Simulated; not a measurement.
**ZnSe: LAPW beside PAW**

Does the method matter for ZnSe? The same cell, functional and mesh are run with all-electron LAPW, PAW on the default files and datasets made for this crystal.

Computed with an electronic-structure code (DFT PBE, scalar-relativistic, unless a step's input says otherwise).

**Measured values to compare with.**

“Alloy Disordering Effects on the Thermal Conductivity and Energy Gap Temperature Dependence of Cd1−xZnxSe Ternary Crystals Grown by the Bridgman Method”, 2023, pmc:10253836 reports, for a bulk crystal of ZnSe at 300 K: band gap 2.695 ± 0.003 eV (an exciton energy, a little under the gap).

The runs below are set against these values where they give the same quantity.

## Step 1: The starting structure

The structure is cubic, space group F-43m (No. 216). The conventional cell has a = 5.668 Å, b = 5.668 Å, c = 5.668 Å, α = 90.00°, β = 90.00°, γ = 90.00°. Zn (site symmetry -43m) has 4 Se at 2.45 Å as nearest neighbours. Around Se (site symmetry -43m) lie 4 Zn at 2.45 Å.

As a file:

```
CELL_PARAMETERS angstrom
0.00000 2.83380 2.83380
2.83380 0.00000 2.83380
2.83380 2.83380 0.00000
ATOMIC_POSITIONS crystal
Zn 0.00000 0.00000 0.00000
Se 0.75000 0.75000 0.75000
```

The structure is an experimental refinement, used without relaxation.

Atoms are numbered in the order of the input: Zn1, Se2.

## Step 2: All-electron LAPW

input.yaml

```yaml
crystal:
  lattice:
    - [0.0, 2.8338, 2.8338]
    - [2.8338, 0.0, 2.8338]
    - [2.8338, 2.8338, 0.0]
  atoms:
    - { symbol: Zn, position: [0.0, 0.0, 0.0] }
    - { symbol: Se, position: [0.75, 0.75, 0.75] }
kpoints:
  mp_grid: { grid: [8, 8, 8] }
  band_path:
    path:
      - [0.0, 0.0, 0.0]
      - [-0.5, -0.5, 0.0]
      - [-0.375, -0.375, 0.25]
      - [-0.375, 0.0, 0.375]
      - [0.0, 0.0, 0.0]
      - [0.0, 0.0, 0.5]
      - [-0.5, -0.25, 0.25]
      - [-0.5, -0.5, 0.0]
    npoints: 14
scf:
  occupations: { method: fermi_dirac, width: 0.03 }
hamiltonian:
  xc: pbe
  pseudopotentials: { kind: all_electron, lapw: { basis_error: 0.001 } }
output:
  forces: true
  stress: true
  eigenvalues: true
  populations: true
  dos: { projected: true, de: 0.2, e_range: [-14, 8] }
```

On the command line:

```sh
$ dft run input.yaml --threads 1 --pin off --max-ram 3072MiB --backend cpu --events-out ev --progress --plain --runs-dir out
```

Log, shortened:

```text
Zn: projections on atomic orbitals take those of the free atom 1s2 2s2 2p6 3s2 3p6 3d10 4s2, of charge +0.00 (hamiltonian.pseudopotentials.projection_atoms)
Se: projections on atomic orbitals take those of the free atom 1s2 2s2 2p6 3s2 3p6 3d10 4s2 4p4, of charge +0.00 (hamiltonian.pseudopotentials.projection_atoms)
LAPW: plane waves up to 9.032 Å⁻¹, error target 1.0e-3 eV per atom; small_component_spin mean_spin; Zn in spheres of 1.247 Å, 20 of its electrons in bands, Dirac shells []; Se in spheres of 1.207 Å, 24 of its electrons in bands, Dirac shells []
[...]
Pseudopotentials: kind: all_electron
Pseudopotential: Zn, LAPW, valence charge 20, Koelling and Harmon's equation, gaussian nucleus
Pseudopotential: Se, LAPW, valence charge 24, Koelling and Harmon's equation, gaussian nucleus
Functional definition: PBE
[...]
Crystal: 2 atoms, lattice volume = 45.513 Å³
Basis set: ecut = 310.77737145820646 eV, 537 PW (Γ), exchange–correlation at level 2
Bands: 27, of which v1, the nominal top of the filled ones, is band 22 counted from 1 (21 counted from 0)
Symmetry: 24 space group operations
Space group: F-43m (ITA 216), of the structure as read, at distance tolerance 3.6e-5 Å
k-points: 29 of 512 (time reversal used)
[...]
SCF iter   1: F=—  HF=-115000.392669 eV  |F-HF|=—  |Δ(HF+E_count)|=         —  Δρ=3.07e-2  dr2=7.14e-1  ethr=1.62e-3  ⟨swp⟩=2.0  Hψ=4933  notcnv=0
[...]
the basis was enlarged: its passes take 30.6 KiB over the memory plan, 1 of 1 planned eigensolver slots
[...]
SCF iter   7: F=-115000.103031 eV  HF=-115000.103031 eV  |F-HF|=5.26e-8  |Δ(HF+E_count)|=   6.26e-6  Δρ=1.16e-5  dr2=5.80e-8  ethr=6.14e-9  ⟨swp⟩=3.0  Hψ=2358  notcnv=0
[...]
NSCF: frozen V_eff on 99 k-points
SCF converged after 7 iterations
Free energy (F): -115000.103031 eV
[...]
E sigma→0 (E₀):  -115000.103031 eV
Fermi energy:    8.705087 eV
[...]
--- Forces (eV/Å), atoms counted from 1 ---
  atom   1  Zn     0.00000000    -0.00000000     0.00000000
  atom   2  Se    -0.00000000     0.00000000     0.00000000
[...]
--- Stress (GPa, compression-positive) ---
        2.124110      -0.000000      -0.000000
       -0.000000       2.124110       0.000000
       -0.000000       0.000000       2.124110
  P = ⅓ Tr σ = 2.1241 GPa (21.241 kbar)
--- Band table (eV; the first three rows and the last of 29) ---
  k-point 0: bands = ["-199.1286", "-138.5953", "-138.5953", "-138.5953", "-117.1573", "-71.3257", "-71.3257", "-71.3257", "-38.8128", "-38.8128", "-38.8128", "-38.8086", "-38.8086", "-5.2173", "1.5043", "1.5043", "1.5043", "1.8747", "1.8747", "8.0429", "8.0429", "8.0429", "9.3332", [...]
--- Löwdin populations: 2 sites ---
  site symbol       q [e]
     0     Zn     28.7767
     1     Se     35.0121
  spilling = 0.003300 (of n_electrons = 64.000000)
```

Wall time 18 s (1 thread of Intel Xeon Platinum 8488C (Sapphire Rapids), shared host); peak memory 0.33 GiB.

This run gives: pressure 2.12 GPa; gap 1.29 eV, direct at Γ.

Levels at the path's labelled points, in eV from the valence-band top:

```tsv
point	band 19	band 20	band 21	band 22	band 23	band 24	band 25
Γ	-6.17	0.00	0.00	0.00	1.29	5.81	5.81
X	-5.99	-4.75	-2.18	-2.18	2.99	3.47	10.73
U	-5.90	-4.71	-3.08	-1.79	3.59	5.60	9.05
K	-5.90	-4.71	-3.08	-1.79	3.59	5.60	9.05
Γ	-6.17	0.00	0.00	0.00	1.29	5.81	5.81
L	-6.01	-5.22	-0.87	-0.87	2.55	6.39	6.39
W	-5.87	-4.68	-2.76	-2.66	5.48	5.56	6.97
X	-5.99	-4.75	-2.18	-2.18	2.99	3.47	10.73
```

States per cell, counted by energy window (eV from the valence-band top, on a grid of 0.20 eV):

```tsv
from	to	total	Zn 3d	Se 4p	Zn 4s
-10	-9	0.00	0.00	0.00	0.00
-9	-8	0.00	0.00	0.00	0.00
-8	-7	0.00	0.00	0.00	0.00
-7	-6	9.17	8.71	0.38	0.06
-6	-5	0.84	0.78	0.02	0.01
-5	-4	1.39	0.13	0.81	0.38
-4	-3	0.39	0.05	0.22	0.07
-3	-2	1.45	0.09	1.23	0.05
-2	-1	1.92	0.11	1.69	0.03
-1	0	0.84	0.05	0.75	0.00
0	1	0.00	0.00	0.00	0.00
1	2	0.00	0.00	0.00	0.00
2	3	0.11	0.00	0.02	0.06
3	4	1.15	0.00	0.23	0.41
4	5	1.16	0.00	0.23	0.34
5	6	1.26	0.00	0.13	0.16
```

## Step 3: PAW on the default files

Changes to input.yaml since step 2:

```diff
@@ -25,3 +25,3 @@
   xc: pbe
-  pseudopotentials: { kind: all_electron, lapw: { basis_error: 0.001 } }
+  pseudopotentials: { kind: paw }
 output:
@@ -30,3 +30,9 @@
   eigenvalues: true
+  efg: { contact_densities: true }
   populations: true
+  bader: true
   dos: { projected: true, de: 0.2, e_range: [-14, 8] }
+  write_density: true
+  write_potential: true
+  elf: true
+  volumetric_format: npy
```

On the command line:

```sh
$ dft run input.yaml --threads 1 --pin off --max-ram 3072MiB --backend cpu --events-out ev --progress --plain --runs-dir out
```

Log:

```text
Engine: dft
Pseudopotentials: kind: paw
Pseudopotential: Zn, paw, valence charge 12, recommended cutoff 420 eV (normal)
Pseudopotential: Se, paw, valence charge 16, recommended cutoff 420 eV (normal)
Functional definition: PBE
  parameter kappa = 0.804
  parameter beta = 0.06672455060314922
  exchange = pbe_x(kappa = kappa, mu = beta*pi^2/3)
  correlation = pbe_c(beta = beta)
Crystal: 2 atoms, lattice volume = 45.513 Å³
Basis set: ecut = 420 eV, 893 PW (Γ), exchange–correlation on 54×54×54 points (8 copies of the dense FFT grid, shifted against one another)
Bands: 18, of which v1, the nominal top of the filled ones, is band 14 counted from 1 (13 counted from 0)
Symmetry: 24 space group operations
Space group: F-43m (ITA 216), of the structure as read, at distance tolerance 3.6e-5 Å
k-points: 29 of 512 (time reversal used)
Non-local potential: Zn, projectors of the file, l = 0: 2, l = 1: 2, l = 2: 3, l = 3: 1
Non-local potential: Se, projectors of the file, l = 0: 2, l = 1: 2, l = 2: 3, l = 3: 1
PAW form: soft (Blöchl's): semilocal exchange-correlation on the pseudo side does not see the compensation charge
PAW one-centre angular grid: Zn, 590 points (default); XC on 64 Gauss nodes
PAW one-centre angular grid: Se, 590 points (default); XC on 64 Gauss nodes
Initial density: superposition of atomic densities (neutral atoms: chi_scale 0, normalization atom), corrected by the library's trained network
Initial wavefunctions: pseudopotential atomic-orbital guess
Functional: x = pbe(κ = 0.804, μ = 0.2195149727645171), c = pbe(β = 0.06672455060314922)
SCF iter   1: F=—  HF=-8789.526412 eV  |F-HF|=—  |Δ(HF+E_count)|=         —  Δρ=7.91e-4  dr2=4.17e-4  ethr=1.77e-3  ⟨swp⟩=6.0  Hψ=2658  notcnv=0
preconditioner: auto → none  [insulator: Δε(μ)=1.281 eV  Ē_g=11.918 eV  σ=0.030 eV  W_gap=1.00  n_scr=14 (ndim 8)  ℏωp=23.4 eV  f_vac=0.121  D(μ)=0.00/eV (n_scr^D=0)  ε∞_Penn≈4.8]
SCF iter   2: F=—  HF=-8789.526241 eV  |F-HF|=—  |Δ(HF+E_count)|=   1.71e-4  Δρ=3.62e-4  dr2=3.22e-5  ethr=1.49e-6  ⟨swp⟩=2.1  Hψ=1169  notcnv=0
SCF iter   3: F=—  HF=-8789.526260 eV  |F-HF|=—  |Δ(HF+E_count)|=   1.88e-5  Δρ=1.72e-4  dr2=7.22e-6  ethr=1.15e-7  ⟨swp⟩=2.0  Hψ=832  notcnv=0
SCF iter   4: F=—  HF=-8789.526260 eV  |F-HF|=—  |Δ(HF+E_count)|=   7.73e-8  Δρ=7.74e-5  dr2=1.04e-6  ethr=2.58e-8  ⟨swp⟩=2.0  Hψ=754  notcnv=0
SCF iter   5: F=—  HF=-8789.526263 eV  |F-HF|=—  |Δ(HF+E_count)|=   3.61e-6  Δρ=1.78e-5  dr2=2.20e-7  ethr=3.72e-9  ⟨swp⟩=2.0  Hψ=928  notcnv=0
SCF iter   6: F=-8789.526263 eV  HF=-8789.526263 eV  |F-HF|=4.96e-9  |Δ(HF+E_count)|=   1.02e-8  Δρ=4.32e-6  dr2=7.58e-9  ethr=3.57e-10  ⟨swp⟩=8.9  Hψ=4014  notcnv=0
SCF 1 converged in 6 iterations: F = -8789.526263 eV  dr2 = 7.58e-9
  Residual-converged pass: ⟨swp⟩=1.0  Hψ=639  notcnv=0  max |occ|·‖R‖ = 7.0e-9 eV (tolerance 1.0e-8 eV)  dr2=7.58e-9  dr2_onsite=8.63e-9  max |Δocc| = 1.2e-18
NSCF: frozen V_eff on 99 k-points
SCF converged after 6 iterations
Free energy (F): -8789.526263 eV
Harris-Foulkes:  -8789.526263 eV  (|F-HF|=4.96e-9)
Internal energy: -8789.526263 eV  (E = F + TS)
E sigma→0 (E₀):  -8789.526263 eV
Fermi energy:    7.439582 eV
--- Per-component energies (eV) ---
  E_band       = -381.436523
  E_kinetic    = 250.143410
  E_local      = -4390.918404  (includes V_loc(G=0)·N_el)
  E_nonlocal   = 18.352631
  E_hartree    = 2034.686493
  E_xc         = -241.517736
  E_vxc        = -150.310797  (∫ρ·V_xc dr)
  E_paw        = -3739.328923  (= ΣΔE_a)
  E_vpaw       = -178.076082  (= ΣTr[D̂ρ^β])
  E_aug_tail   = -0.000889  (compensation charges beyond the density's cutoff)
  E_ewald      = -2720.942845
  E_smearing   = -0.000000  (= −TS)
  E_closure    = -0.000000  (closes the sum)
  Σ components = -8789.526263   (vs F -8789.526263, Δ=0.00e0)
--- Forces (eV/Å), atoms counted from 1 ---
  atom   1  Zn    -0.00000000     0.00000000     0.00000000
  atom   2  Se     0.00000000    -0.00000000     0.00000000
  max |Σ_I F_I| component: 1.71e-16 eV/Å
--- Stress (GPa, compression-positive) ---
        2.103983      -0.000000      -0.000000
       -0.000000       2.103983       0.000000
       -0.000000       0.000000       2.103983
  P = ⅓ Tr σ = 2.1040 GPa (21.040 kbar)
--- PAW observables at the nuclei: V_zz in 10²¹ V/m², potentials from the cell's mean, atoms counted from 1 ---
  atom   1  Zn V_zz =    -0.000000   η = 0.0000   by run symmetry: forbidden
            electrostatic potential = -3941.946126 V   contact ρ = 166606.771893 e/Å³
  atom   2  Se V_zz =    +0.000000   η = 0.0000   by run symmetry: forbidden
            electrostatic potential = -4709.563730 V   contact ρ = 262873.401477 e/Å³
--- Band table (eV; the first three rows and the last of 29) ---
  k-point 0: bands = ["-40.0717", "-40.0717", "-40.0717", "-40.0673", "-40.0673", "-6.4838", "0.2398", "0.2398", "0.2398", "0.6112", "0.6112", "6.7785", "6.7785", "6.7785", "8.0666", "12.5892", "12.5892", "12.5892"]
  k-point 1: bands = ["-40.0717", "-40.0717", "-40.0717", "-40.0673", "-40.0673", "-6.3832", "0.2468", "0.2557", "0.2557", "0.6098", "0.6098", "5.4625", "6.6266", "6.6266", "9.0520", "12.5288", "12.8428", "12.8428"]
  k-point 2: bands = ["-40.0717", "-40.0716", "-40.0716", "-40.0673", "-40.0673", "-6.1218", "0.2906", "0.2906", "0.3021", "0.6112", "0.6112", "3.7350", "6.3020", "6.3020", "9.5268", "13.2210", "13.2210", "13.3433"]
  k-point 28: bands = ["-40.0717", "-40.0716", "-40.0714", "-40.0673", "-40.0672", "-5.4219", "0.3574", "0.4476", "0.5782", "0.5812", "0.9106", "2.0961", "4.0184", "4.1172", "12.2611", "12.3314", "13.7486", "14.4919"]
--- Löwdin populations: 2 sites ---
  site symbol       q [e]
     0     Zn     10.7636
     1     Se     17.0397
  spilling = 0.007023 (of n_electrons = 28.000000)
--- Bader charges: 2 sites ---
  site symbol  charge [e]  shift [e]
     0     Zn      0.7430     0.0002
     1     Se     -0.7430     0.0002
  estimated error of the sums over rays = 3.0e-4 e
```

It took 27 s on 1 thread of Intel Xeon Platinum 8488C (Sapphire Rapids), shared host; peak memory 0.43 GiB.

In short: pressure 2.10 GPa; gap 1.29 eV, direct at Γ.

```tsv
atom	Bader charge (e)	basin volume (Å³)
Zn1	+0.74	15.31
Se2	-0.74	30.20
```

The fields are shown in the conventional cell of this run's space group, carried over from its grid by interpolation.

Density in a lattice plane of the grid's cell (edges 5.67 and 5.67 Å, at 0.000 of the third edge), which holds Zn.

Ten even steps from ' ' (0.01 e/Å³) to '@' (46.00 e/Å³):
```
==::                                          ::
                                                
                                                
                                                
                                                
                                                
                                                
                                                
                      ::==::                    
                    ..++@@++..                  
                      ::==::                    
                                                
                                                
                                                
                                                
                                                
                                                
                                                
==::                                          ::
@@++..                                      ..++
```
Columns run along the first of these edges and rows up along the second, over one cell in 24 and 20 even steps from the bottom left corner. Atoms in the plane (fractional): Zn at (0.00, 0.00), Zn at (0.50, 0.50).

ELF in the same plane.

Ten even steps from ' ' (0.00) to '@' (0.55):
```
    ..::------::..              ..::------::..  
....::----======--..          ..--======----::..
--------++**##**++--::..  ..::--++**##**++------
::----++##%%@@%%##++--::..::--++##%%@@@@##++----
::--==**%%@@@@@@%%**==--::--==**%%@@@@@@%%**==--
..::--++##%%@@%%##++----::----++##@@@@%%##++--..
  ..::--++**##**++--------------++**##**++--::..
      ..--======----::......::----======--..    
        ..::------::..      ..::------::..      
          ..::::--::          ::--::::..        
        ..::------::..      ..::------::..      
      ..--======----::......::----======--..    
  ..::--++**##**++--------------++**##**++--::..
..::--++##%%@@@@##++----::----++##%%@@%%##++--::
::--==**%%@@@@@@%%**==--::--==**%%@@@@@@%%**==--
::----++##@@@@%%##++--....::--++##%%@@%%##++----
--------++**##**++--::..  ..::--++**##**++------
....::----======--..          ..--======----::..
    ..::------::..              ..::------::..  
      ::--::::..                  ..::::--::    
```
Columns run along the first of these edges and rows up along the second, over one cell in 24 and 20 even steps from the bottom left corner. Atoms in the plane (fractional): Zn at (0.00, 0.00), Zn at (0.50, 0.50).

Both are smooth fields of the valence electrons: close to the nuclei they are not physical.

Maxima of ELF outside the ion cores: 0.83 in the shell around Se, 0.8 Å from Se.

## Step 4: Datasets made for this crystal

Changes to input.yaml since step 3:

```diff
@@ -20,3 +20,3 @@
       - [-0.5, -0.5, 0.0]
-    npoints: 14
+    npoints: 8
 scf:
@@ -25,3 +25,3 @@
   xc: pbe
-  pseudopotentials: { kind: paw }
+  pseudopotentials: { kind: all_electron, datasets: crystal }
 output:
@@ -31,8 +31 @@
   efg: { contact_densities: true }
-  populations: true
-  bader: true
-  dos: { projected: true, de: 0.2, e_range: [-14, 8] }
-  write_density: true
-  write_potential: true
-  elf: true
-  volumetric_format: npy
```

On the command line:

```sh
$ dft run input.yaml --threads 1 --pin off --max-ram 3072MiB --backend cpu --events-out ev --progress --plain --runs-dir out
```

Log, shortened:

```text
[...]
Pseudopotentials: kind: all_electron
Pseudopotential: Zn, paw, valence charge 12, recommended cutoff 220 eV (normal), Koelling and Harmon's equation, gaussian nucleus
Pseudopotential: Se, paw, valence charge 16, recommended cutoff 220 eV (normal), Koelling and Harmon's equation, gaussian nucleus
Functional definition: PBE
[...]
Crystal: 2 atoms, lattice volume = 45.513 Å³
Basis set: ecut = 220 eV, 331 PW (Γ), exchange–correlation on 48×48×48 points (8 copies of the dense FFT grid, shifted against one another)
Bands: 13, of which v1, the nominal top of the filled ones, is band 9 counted from 1 (8 counted from 0)
Symmetry: 24 space group operations
Space group: F-43m (ITA 216), of the structure as read, at distance tolerance 3.6e-5 Å
k-points: 29 of 512 (time reversal used)
[...]
  atom   1  Zn    -0.00000000     0.00000000     0.00000000
  atom   2  Se     0.00000000     0.00000000    -0.00000000
[...]
--- Stress (GPa, compression-positive) ---
        2.119923      -0.000000      -0.000000
       -0.000000       2.119923       0.000000
       -0.000000       0.000000       2.119923
  P = ⅓ Tr σ = 2.1199 GPa (21.199 kbar)
  It holds what live shells' own plane waves past their cutoff add
--- PAW observables at the nuclei: V_zz in 10²¹ V/m², potentials from the cell's mean, atoms counted from 1 ---
  atom   1  Zn V_zz =    -0.000000   η = 0.0000   by run symmetry: forbidden
            electrostatic potential = -3941.881761 V   contact ρ = 166678.129497 e/Å³
  atom   2  Se V_zz =    -0.000000   η = 0.0000   by run symmetry: forbidden
            electrostatic potential = -4709.522834 V   contact ρ = 262943.857542 e/Å³
--- Band table (eV; the first three rows and the last of 29) ---
  k-point 0: bands = ["-5.2172", "1.5049", "1.5049", "1.5049", "1.8753", "1.8753", "8.0429", "8.0429", "8.0429", "9.3336", "13.8551"]
[...]
```

Wall time 15 s (1 thread of Intel Xeon Platinum 8488C (Sapphire Rapids), shared host); peak memory 0.54 GiB.

Read from it: pressure 2.12 GPa; gap 1.29 eV, direct at Γ.

```tsv
atom	contact density (e/Å³)
Zn1	166678.1
Se2	262943.9
```

## Step 5: Comparison

Highest filled and lowest empty level at the labelled points (eV from each run's valence-band top):

```tsv
point	LAPW top	LAPW bottom	PAW top	PAW bottom	crystal datasets top	crystal datasets bottom
Γ	0.00	1.29	0.00	1.29	0.00	1.29
X	-2.18	2.99	-2.18	2.99	-2.18	2.99
U	-1.79	3.59	-1.79	3.59	-1.79	3.59
K	-1.79	3.59	-1.79	3.59	-1.79	3.59
Γ	0.00	1.29	0.00	1.29	0.00	1.29
L	-0.87	2.55	-0.87	2.55	-0.87	2.55
W	-2.66	5.48	-2.66	5.48	-2.66	5.48
X	-2.18	2.99	-2.18	2.99	-2.18	2.99
```

```
          method  pressure (GPa)  gap (eV)  SCF cycles, all passes
            LAPW            2.12      1.29                       7
             PAW            2.10      1.29                       6
crystal datasets            2.12      1.29                       9
```

## Step 6: Results

```
           quantity                                           value
           pressure  LAPW 2.12, PAW 2.10, crystal datasets 2.12 GPa
         gap (LAPW)                            1.29 eV, direct at Γ
Bader charges (PAW)                          Zn1 +0.74, Se2 -0.74 e
  highest ELF (PAW)                            0.83, 0.82 Å from Se
```

**Reading.** At this geometry the cell is under compression of 2.1 GPa, so it would expand if let go. A gap opens: 1.29 eV, direct at Γ. It is the Kohn-Sham gap of a semilocal functional, which mostly lies below the gap found in experiment. Measured gap of ZnSe: 2.695 eV (an exciton energy, a little under the gap; 300 K; “Alloy Disordering Effects on the Thermal Conductivity and Energy Gap Temperature Dependence of Cd1−xZnxSe Ternary Crystals Grown by the Bridgman Method”, 2023, pmc:10253836). This calculation gives 1.29 eV (-52.1 %). So large a miss can be the level of theory's own, or it may mean another phase, state or a wrong row. Semilocal functionals fall short of gaps. The calculation has no temperature and no excitons, and leaves out spin-orbit coupling. Se 4p states make 93 % of the projected weight in the top eV of the valence band. The projection holds only the free atom's occupied shells (Zn 4s, Zn 3d, Se 4s, Se 4p in this range). PAW lies -0.02 GPa from LAPW in pressure and less than 0.01 eV in the gap.
